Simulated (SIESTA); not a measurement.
A run of SIESTA 5.4.2 is set up as follows.

Cu2O.fdf

```
SystemName                      Cuprite
SystemLabel                     Cu2O
NumberOfSpecies                 2
NumberOfAtoms                   6
%block ChemicalSpeciesLabel
  1  29 Cu
  2   8 O
%endblock ChemicalSpeciesLabel

LatticeConstant                 1.0 Ang
%block LatticeVectors
     4.2600000000     0.0000000000     0.0000000000
     0.0000000000     4.2600000000     0.0000000000
     0.0000000000     0.0000000000     4.2600000000
%endblock LatticeVectors
AtomicCoordinatesFormat         Fractional
%block AtomicCoordinatesAndAtomicSpecies
     0.7500000000     0.2500000000     0.7500000000  1  Cu
     0.7500000000     0.7500000000     0.2500000000  1  Cu
     0.2500000000     0.7500000000     0.7500000000  1  Cu
     0.2500000000     0.2500000000     0.2500000000  1  Cu
     0.5000000000     0.5000000000     0.5000000000  2  O
     0.0000000000     0.0000000000     0.0000000000  2  O
%endblock AtomicCoordinatesAndAtomicSpecies

%block kgrid.MonkhorstPack
    6   0   0  0.0
    0   6   0  0.0
    0   0   6  0.0
%endblock kgrid.MonkhorstPack
XC.Functional                   VDW
XC.Authors                      BH
PAO.BasisSize                   DZP
PAO.EnergyShift                 0.003 Ry
Mesh.Cutoff                     800 Ry
OccupationFunction              FD
ElectronicTemperature           0.05 eV
MaxSCFIterations                120
SCF.MustConverge                false
SCF.Mixer.Method                Pulay
SCF.Mixer.Weight                0.25
SCF.Mixer.History               8
SCF.DM.Tolerance                5.0e-05
SCF.H.Tolerance                 1.0e-03 eV
WriteForces                     true
Charge.Mulliken                 end
MD.TypeOfRun                    CG
MD.Steps                        40
MD.MaxForceTol                  0.02 eV/Ang
MD.MaxDispl                     0.1 Ang
WriteCoorStep                   true
AtomCoorFormatOut               Fractional
MD.VariableCell                 true
MD.MaxStressTol                 0.1 GPa
%block PAO.Basis
  Cu 5
  n=3 0 2
    2.369 0.000
  n=4 0 2
    7.297 0.000
  n=3 1 2
    2.657 0.000
  n=4 1 1
    7.297
  n=3 2 2
    4.908 0.000
%endblock PAO.Basis
```

Potentials or basis: PseudoDojo 0.4 standard (PBE files), DZP (energy shift 0.003 Ry; two zetas on semicore shells).

Launch:

```console
$ siesta Cu2O.fdf > Cu2O.out 2>&1
```

(1) What does it give for the relaxed cell?

(2) Predict the space group after relaxing (to 0.05 Å).

Answers

(1) a = 4.257 Å, b = 4.257 Å, c = 4.257 Å, α = 90.00°, β = 90.00°, γ = 90.00°.

(2) Pn-3m (No. 224).

Caveat: short orbitals over semicore shells can move pressures by several GPa; the potentials were made for another functional, which shifts forces and pressure; the basis of atomic orbitals isn't converged, which shifts pressures, moduli and gaps.

Run time: the vdW-DF-cx cell relaxation behind this (6 atoms in its input) took 6.1 min of wall time on one thread of AMD EPYC 7R43 (Zen 3). The host was shared, so the time is rough.
